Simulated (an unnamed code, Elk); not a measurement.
**LiBr: levels along high-symmetry lines**

```xyz
2
Lattice="0.0000 2.7445 2.7445 2.7445 0.0000 2.7445 2.7445 2.7445 0.0000" Properties=species:S:1:pos:R:3 pbc="T T T"
Li    0.0000    0.0000    0.0000
Br    2.7445    2.7445    2.7445
```

Atom numbers follow the list: Li1, Br2.

The cell is COD entry 1011363, as deposited and not checked against the literature; nothing was relaxed. It is an old determination, and later ones may differ.

Theory: DFT, PBE, all-electron APW+lo, Dirac cores, scalar-relativistic bands with second-variational spin-orbit coupling in Elk 11.2.3 with local patches.

The runs use a Γ-centred 9×9×9 k mesh, Fermi–Dirac smearing of 0.0272 eV, R·Kmax = 8 on the mean sphere radius, lmax = 10, no spin polarisation; the unnamed code's LAPW agrees with Elk's plain run of this crystal within 0.15 eV in the gap (where the two part, Elk's levels and gaps are left out); second-variational spin–orbit splittings of p shells run somewhat low.

Points in fractions of the reciprocal vectors of this cell: Γ (0, 0, 0), X (0.5, 0, 0.5), U (0.625, 0.25, 0.625), K (0.375, 0.375, 0.75), L (0.5, 0.5, 0.5), W (0.5, 0.25, 0.75). The path runs Γ–X–U–K–Γ–L–W–X. Energies are in eV from the top of the valence band; (×n) counts levels within 4 meV of each other, which need not be degenerate by symmetry.

(1) Is there a gap, and where are the band edges?

(2) List the levels between -8 and 6 eV at the symmetry points.

(3) What is the character of the state at the top of the valence band on the path?

(4) What is the character of the state at the bottom of the conduction band on the path?

Answers

(1) 4.81 eV, direct at Γ.

(2) 
Γ: -0.53 (×2), 0.00 (×4), 4.81 (×2)
X: -3.09 (×2), -1.45 (×2), -1.18 (×2)
U: -2.71 (×2), -2.03 (×2), -1.02 (×2)
K: -2.71 (×2), -2.03 (×2), -1.02 (×2)
L: -3.09 (×2), -0.60 (×2), -0.27 (×2), 5.47 (×2)
W: -2.48 (×2), -2.21 (×2), -1.30 (×2)

(3) Br p 76 % inside the spheres, with 23 % between them (or in higher l).

(4) Br s 19 %, Li s 9 % inside the spheres, with 72 % between them (or in higher l).

Wall times with 2 atoms in the input: unnamed code, 6.5 s on one thread (processor not recorded). Each time covers all that its run computed. Some hosts were shared, so the times are rough. The unnamed code was a development build.
